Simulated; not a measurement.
Sn3Bi: energy from the work of forces and stress

```xyz
4
Lattice="-2.3513 2.3513 5.2831 2.3513 -2.3513 5.2831 2.3513 2.3513 -5.2831" Properties=species:S:1:pos:R:3 pbc="T T T"
Sn    0.0000    0.0000    5.2831
Sn    2.3513    0.0000    2.6415
Sn    0.0000    2.3513    2.6415
Bi    0.0000    0.0000    0.0000
```

Computed with DFT PBE, scalar-relativistic, plane waves, PAW.

Cutoff 420 eV; k points 12×12×12 on the computed 4-atom cell (Γ-centred); Gaussian smearing, width 0.10 eV; no spin polarisation.

At the start the stress (GPa, compression positive, xx yy zz yz xz xy) is 0.16 0.16 -0.14 0.00 0.00 0.00 and all forces are under 0.005 eV/Å. Each variant moves atoms by u and then strains the cell by ε, so an atom ends at (r + u)(1 + ε); shears are tensor components, each standing twice in ε. The starting volume is 116.83 Å³.

Variant 1: strain (xx yy zz yz xz xy, %) 0.43 0.43 -2.57 0.00 0.00 0.00, moves (Å) Sn1 (0.000, 0.000, -0.033); Sn2 (0.000, 0.000, 0.133); Sn3 (0.000, 0.000, 0.133); Bi4 (0.000, 0.000, -0.232). There the stress is 2.41 2.41 1.44 0.00 0.00 0.00 GPa and the forces (eV/Å) are Sn1 (0.00, 0.00, 0.25); Sn2 (0.00, 0.00, -0.44); Sn3 (0.00, 0.00, -0.44); Bi4 (0.00, 0.00, 0.62).

Variant 2: strain (xx yy zz yz xz xy, %) 1.60 1.60 4.60 0.00 0.00 0.00. There the stress is -2.77 -2.77 -3.21 0.00 0.00 0.00 GPa.

Variant 3: strain (xx yy zz yz xz xy, %) 2.00 2.00 8.00 0.00 0.00 0.00. There the stress is -3.81 -3.81 -4.47 0.00 0.00 0.00 GPa.

Variant 4: strain (xx yy zz yz xz xy, %) 7.25 7.25 -1.75 0.00 0.00 0.00. There the stress is -4.25 -4.25 -4.44 0.00 0.00 0.00 GPa.

Estimate each change of free energy from forces and stresses by the trapezoid rule along the path (r + tu)(1 + tε), t from 0 to 1, and compare with the computed change.

The derivative of the energy along the path is −F·u(1 + tε) for the atoms and −V σ(1 + tε)⁻¹ : ε for the cell, with F, σ and V taken at t (σ positive in compression; 1 eV/Å³ = 160.2 GPa). Averaging t = 0 and t = 1 gives, in meV per atom:
```
variant work on atoms work on cell sum computed
      1           32.6           1.1  33.7      31.0
      2            0.0          22.6  22.6      23.5
      3            0.0          49.7  49.7      53.6
      4            0.0          48.7  48.7      51.5
```

The rule is exact for a quadratic energy surface and overshoots a term ct³ by c/2, so the difference between the last two columns measures the net anharmonic part along the path (terms of opposite sign can cancel, and the finite basis adds a little): 4 to 9 % here.

Spin–orbit coupling is left out, which can shift energies with elements as heavy as these.

Time and hardware: 5 timed runs behind this (PBE single point; inputs of 4 atoms) needed 29 to 46 s of wall time each (median 33 s), on one thread of Arm Neoverse V1 (where recorded). Some hosts were shared with other jobs. The program was a development build.
